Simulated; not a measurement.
A sound run on Fe (Im-3m), total moment held at 2.96 μB (DFT, r2SCAN, PAW with the program's default frozen-core files, scalar-relativistic):

```yaml
crystal:
  lattice:
    - [-1.443, 1.443, 1.443]
    - [1.443, -1.443, 1.443]
    - [1.443, 1.443, -1.443]
  atoms:
    - { symbol: Fe, position: [0.0, 0.0, 0.0], spin: 2.96 }
magnetization:
  spin_polarized: true
  initial_magnetization: 2.96
  spin_locking: { lock_magnetization: hard }
kpoints:
  mp_grid: { grid: [14, 14, 14] }
scf:
  occupations: { method: fermi_dirac, width: 0.05 }
  lower_state_search: "off"
hamiltonian:
  xc: r2scan
  pseudopotentials: { kind: paw }
output:
  forces: true
  stress: true
  eigenvalues: true
```

It converged in 11 iterations. Site moments (μB): Fe 3.06. Cell moment 2.96 μB. Pressure 4.86 GPa.

The input is then changed, output keys apart:

```diff
+  n_extra_bands: 4
-  xc: r2scan
+  xc: revpbe
```

Question: How does the run end?

Answer: The calculation finished and met its thresholds. Free energy -4483.7082 eV against -4485.8171 eV (not comparable, since the functional, the files or the filling changed), cell moment 2.96 μB, pressure 11.76 GPa.
```
Warning: output.stress: scf.convergence.dr2_threshold = 1e-7 eV (the SCF's general default) is looser than the 1e-10 eV advised for a printed stress (1e-10 eV for each atom of the cell: 1). What an SCF threshold leaves in a stress goes as its square root, and in the free energy as the threshold itself, and one threshold admits the most on a small cell: of the crystals measured, under no hybrid fun …
scf.n_extra_bands = 4 over 10 filled bands (N_el = 16.0): the run solves 14 bands
Engine: dft
Pseudopotentials: kind: paw
Pseudopotential: Fe, paw, valence charge 16, recommended cutoff 420 eV (normal), Fe.paw
Functional definition: revPBE
  parameter kappa = 1.245
  parameter beta = 0.06672455060314922
  exchange = pbe_x(kappa = kappa, mu = beta*pi^2/3)
  correlation = pbe_c(beta = beta)
Crystal: 1 atoms, lattice volume = 12.019 Å³
Basis set: ecut = 420 eV, 225 PW (Γ), exchange–correlation on 36×36×36 points (8 copies of the dense FFT grid, shifted against one another)
Bands: 14, of which v1, the nominal top of the filled ones, is band 8 counted from 1 (7 counted from 0)
Symmetry: 48 space group operations
Space group: Im-3m (ITA 229), of the structure as read, at distance tolerance 2.3e-5 Å
Magnetic group: BNS 229.140 (UNI 1642), of the structure as read, at distance tolerance 2.3e-5 Å
k-points: 104 of 2744
Non-local potential: Fe, projectors of the file, l = 0: 3, l = 1: 2, l = 2: 3, l = 3: 1
PAW form: soft (Blöchl's): semilocal exchange-correlation on the pseudo side does not see the compensation charge
PAW frozen core: Fe, regenerated for the run's functional, and the local potential with it (the file was generated under x = pbe(κ = 0.804, μ = 0.2195149727645171), c = pbe(β = 0.06672455060314922))
PAW one-centre angular grid: Fe, 590 points (default); XC on 64 Gauss nodes
[...]
  E_vpaw       = -300.837152  (= ΣTr[D̂ρ^β])
  E_aug_tail   = 0.000898  (compensation charges beyond the density's cutoff)
  E_ewald      = -2324.209962
  E_core_change = -0.034316  (= ΣΔE_core)
  E_smearing   = -0.010255  (= −TS)
  E_closure    = 0.000000  (closes the sum)
  Σ components = -4483.708200   (vs F -4483.708200, Δ=0.00e0)
--- Forces (eV/Å), atoms counted from 1 ---
  atom   1  Fe    -0.00000000     0.00000000     0.00000000
  max |Σ_I F_I| component: 1.07e-31 eV/Å
--- Stress (GPa, compression-positive) ---
       11.759422      -0.000000      -0.000000
        0.000000      11.759422      -0.000000
       -0.000000       0.000000      11.759422
  P = ⅓ Tr σ = 11.7594 GPa (117.594 kbar)
--- Band table (eV; the first three rows and the last of 208) ---
  k-point 0 ↑: bands = ["-71.0040", "-36.7917", "-36.7917", "-36.7917", "9.0374", "14.8656", "14.8656", "14.8656", "16.1354", "16.1354", "41.0973", "41.0973", "41.0973", "46.2392"]
  k-point 1 ↑: bands = ["-71.0009", "-36.8087", "-36.7974", "-36.7916", "9.2402", "14.8134", "14.8621", "14.9698", "16.0836", "16.1395", "39.8601", "40.8189", "40.9612", "45.3905"]
  k-point 2 ↑: bands = ["-70.9923", "-36.8562", "-36.8134", "-36.7915", "9.8281", "14.6694", "14.8334", "15.2698", "15.9799", "16.1530", "37.1416", "39.8013", "40.6507", "43.3908"]
  k-point 103 ↓: bands = ["-67.4805", "-33.7021", "-33.7021", "-33.7021", "14.9068", "14.9068", "20.2007", "20.2007", "20.2007", "27.2697", "27.2697", "27.2697", "33.6161", "33.6161"]
```

Run times: of two timed runs behind this, the shorter needed 4.5 s of wall time and the longer 7.2 s, on one thread of Arm Neoverse V1. Launch command: `dft run input.yaml --threads 1 --pin off --max-ram 3072MiB --backend cpu --events-out ev --progress --plain --runs-dir out`. The hosts were shared, so the times are rough. The program was a development build.
